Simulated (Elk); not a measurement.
Eigenvalues along a path: Ti₂Pd

```
cell (Å)
  -1.5450 1.5450 5.0270
  1.5450 -1.5450 5.0270
  1.5450 1.5450 -5.0270
atom  nuclear charge  fractional position
  1  22.00  0.3400 0.3400 0.0000
  2  22.00  0.6600 0.6600 0.0000
  3  46.00  0.0000 0.0000 0.0000
```

The cell is entry 1522585 of the Crystallography Open Database, unrelaxed.

All numbers are PBE results (scalar-relativistic) from Elk 11.2.3 (with local patches), with a Γ-centred 14×14×14 k mesh, Fermi–Dirac smearing of 0.054 eV, R·Kmax = 7.5, lmax = 8, sphere radii Ti 2.33, Pd 2.53 bohr, no spin polarisation. Methods: all-electron APW+lo with Dirac cores.

This run: -0.1 electrons a cell added on a uniform background.

Elk's basis wasn't converged run by run.

Path points, in fractions of the reciprocal vectors: Γ (0.000, 0.000, 0.000), X (0.000, 0.000, 0.500), P (0.250, 0.250, 0.250), N (0.000, 0.500, 0.000), M (0.500, 0.500, -0.500), S (0.274, 0.726, -0.274), S0 (-0.274, 0.274, 0.274). The distance column jumps between branches of the path. Levels in eV from the Fermi level; bands 13 to 30, counted from the lowest band of the run. The gap is zero.

```
# k(1/Å) point b13 b14 b15 b16 b17 b18 b19 b20 b21 b22 b23 b24 b25 b26 b27 b28 b29 b30
0.000 Γ -6.96 -4.90 -4.75 -3.20 -3.20 -2.83 -2.53 -1.39 0.91 1.13 1.25 1.25 1.86 1.86 2.07 2.51 2.76 3.94
0.205 - -6.76 -4.82 -4.66 -3.36 -3.30 -2.92 -2.25 -1.27 0.60 1.06 1.12 1.25 1.46 1.91 2.12 2.82 3.18 4.19
0.411 - -6.20 -4.58 -4.41 -3.62 -3.52 -3.20 -1.71 -1.02 -0.02 0.82 1.08 1.28 1.33 1.83 2.03 2.70 4.28 4.88
0.616 - -5.41 -4.19 -4.06 -3.89 -3.76 -3.54 -1.20 -0.80 -0.52 0.92 0.97 1.26 1.47 1.52 2.22 2.47 5.40 5.75
0.822 - -4.84 -4.13 -3.97 -3.88 -3.65 -3.37 -1.05 -0.73 -0.70 0.73 0.91 1.45 1.59 1.84 2.37 2.46 6.52 6.69
1.027 - -4.90 -4.28 -4.14 -3.89 -3.00 -2.49 -1.29 -0.66 -0.64 0.31 0.66 1.80 2.21 2.36 2.52 2.73 7.37 7.59
1.232 - -5.07 -4.34 -4.25 -3.95 -2.30 -1.75 -1.63 -0.64 -0.57 -0.27 0.93 1.98 2.71 2.86 2.89 2.97 6.70 6.82
1.438 X -5.14 -4.34 -4.29 -3.99 -1.87 -1.77 -1.47 -0.65 -0.64 -0.63 1.25 2.06 2.84 3.08 3.11 3.13 6.33 6.64
1.594 - -5.13 -4.34 -4.29 -4.02 -1.87 -1.75 -1.42 -1.01 -0.64 -0.18 0.95 2.10 2.79 3.08 3.11 3.53 5.39 7.62
1.750 P -5.11 -4.32 -4.32 -4.05 -1.87 -1.73 -1.27 -1.27 -0.64 0.38 0.38 2.14 2.75 3.08 3.10 4.38 4.38 7.83
1.920 - -5.05 -4.33 -4.26 -4.01 -2.26 -1.70 -1.22 -1.19 -0.63 0.14 0.48 2.05 2.66 2.97 3.01 4.34 4.35 7.70
2.089 - -4.87 -4.39 -4.12 -3.91 -3.02 -1.62 -1.17 -0.96 -0.61 -0.39 0.62 1.77 2.31 2.85 2.87 4.18 4.20 6.48
2.259 - -4.60 -4.49 -3.90 -3.79 -3.78 -1.72 -1.11 -0.80 -0.59 -0.56 0.66 1.37 1.87 2.61 2.80 3.89 3.96 5.33
2.428 - -4.62 -4.40 -4.26 -3.67 -3.66 -2.18 -1.03 -0.72 -0.52 -0.10 0.62 1.01 1.50 2.18 2.75 3.54 3.79 4.30
2.598 - -4.86 -4.68 -3.92 -3.57 -3.48 -2.65 -0.93 -0.57 -0.44 0.38 0.55 0.88 1.28 1.67 2.67 3.27 3.49 3.71
2.767 N -4.98 -4.74 -3.74 -3.54 -3.39 -2.89 -0.89 -0.52 -0.40 0.52 0.61 0.98 1.20 1.33 2.61 3.14 3.19 3.68
2.944 - -5.01 -4.71 -3.74 -3.68 -3.37 -3.14 -0.95 -0.75 -0.18 0.57 0.69 1.01 1.21 1.29 2.74 3.12 3.15 4.07
3.122 - -5.23 -4.62 -4.14 -3.59 -3.52 -3.32 -1.20 -0.74 -0.25 0.73 0.84 1.01 1.02 1.47 2.95 3.08 3.23 4.97
3.299 - -5.79 -4.69 -4.11 -4.00 -3.30 -3.26 -1.58 -0.86 -0.12 0.91 0.95 0.96 1.11 1.45 2.91 3.10 3.34 5.53
3.476 - -6.40 -4.79 -4.44 -3.72 -3.23 -3.06 -2.00 -1.08 0.24 0.97 1.01 1.25 1.29 1.41 2.72 3.02 3.25 4.88
3.653 - -6.81 -4.86 -4.68 -3.38 -3.21 -2.89 -2.35 -1.29 0.68 1.14 1.15 1.17 1.56 1.68 2.40 2.85 2.87 4.18
3.831 Γ -6.96 -4.90 -4.75 -3.20 -3.20 -2.83 -2.53 -1.39 0.91 1.13 1.25 1.25 1.86 1.86 2.07 2.51 2.76 3.94
3.987 - -6.85 -4.92 -4.78 -3.21 -3.21 -2.82 -2.74 -1.31 0.77 1.06 1.07 1.07 2.01 2.12 2.12 2.46 2.83 4.45
4.143 - -6.56 -4.96 -4.83 -3.30 -3.22 -3.22 -2.81 -1.09 0.56 0.83 0.83 0.86 1.91 2.49 2.55 2.55 2.94 5.51
4.299 - -6.16 -5.00 -4.84 -4.01 -3.23 -3.23 -2.81 -0.82 0.45 0.61 0.67 0.67 1.82 2.56 2.93 2.93 3.02 6.53
4.456 M -5.93 -5.02 -4.65 -4.55 -3.24 -3.24 -2.80 -0.68 0.41 0.48 0.62 0.62 1.79 2.59 3.05 3.08 3.08 6.99
4.640 - -5.81 -4.94 -4.63 -4.48 -3.25 -3.17 -2.90 -0.70 0.40 0.58 0.68 0.74 1.80 2.49 2.86 2.87 3.05 7.47
4.824 - -5.52 -4.67 -4.63 -4.28 -3.30 -3.14 -2.90 -0.73 0.35 0.81 0.82 1.01 1.77 2.04 2.44 2.67 2.94 7.02
5.008 - -5.25 -4.70 -4.17 -3.94 -3.41 -3.36 -2.33 -0.69 0.26 0.86 0.90 1.17 1.64 1.69 2.20 2.63 2.85 5.47
5.192 - -5.08 -4.78 -3.80 -3.62 -3.40 -3.27 -1.63 -0.57 0.01 0.65 0.78 0.97 1.51 1.51 2.38 2.74 2.84 4.34
5.376 S -4.99 -4.79 -3.72 -3.66 -3.41 -2.66 -1.08 -0.58 -0.26 0.38 0.72 0.87 1.27 1.37 2.72 2.92 3.08 3.74
6.030 S0 -4.99 -4.79 -3.72 -3.66 -3.41 -2.66 -1.08 -0.58 -0.26 0.38 0.72 0.87 1.27 1.37 2.72 2.92 3.08 3.74
6.253 - -4.98 -4.65 -3.93 -3.69 -3.37 -2.82 -0.94 -0.85 -0.06 0.26 0.58 1.00 1.24 1.38 3.03 3.03 3.56 3.86
6.475 - -5.31 -4.50 -4.36 -3.52 -3.49 -3.30 -0.95 -0.66 -0.64 0.67 0.73 0.87 1.02 1.65 3.10 3.13 3.91 4.69
6.698 - -6.09 -4.72 -4.17 -3.93 -3.24 -3.20 -1.59 -0.96 -0.10 0.93 0.95 0.97 1.18 1.45 2.96 3.05 3.84 4.68
6.920 - -6.73 -4.83 -4.62 -3.48 -3.21 -2.93 -2.22 -1.25 0.55 1.12 1.13 1.19 1.41 1.58 2.53 2.88 3.10 4.19
7.143 Γ -6.96 -4.90 -4.75 -3.20 -3.20 -2.83 -2.53 -1.39 0.91 1.13 1.25 1.25 1.86 1.86 2.07 2.51 2.76 3.94
```

Run time: the Elk run behind this (3 atoms in its input) took 3 min (wall time) on one thread of Arm Neoverse V1. Launch command: `OMP_NUM_THREADS=1 elk`. The host was shared with other jobs.
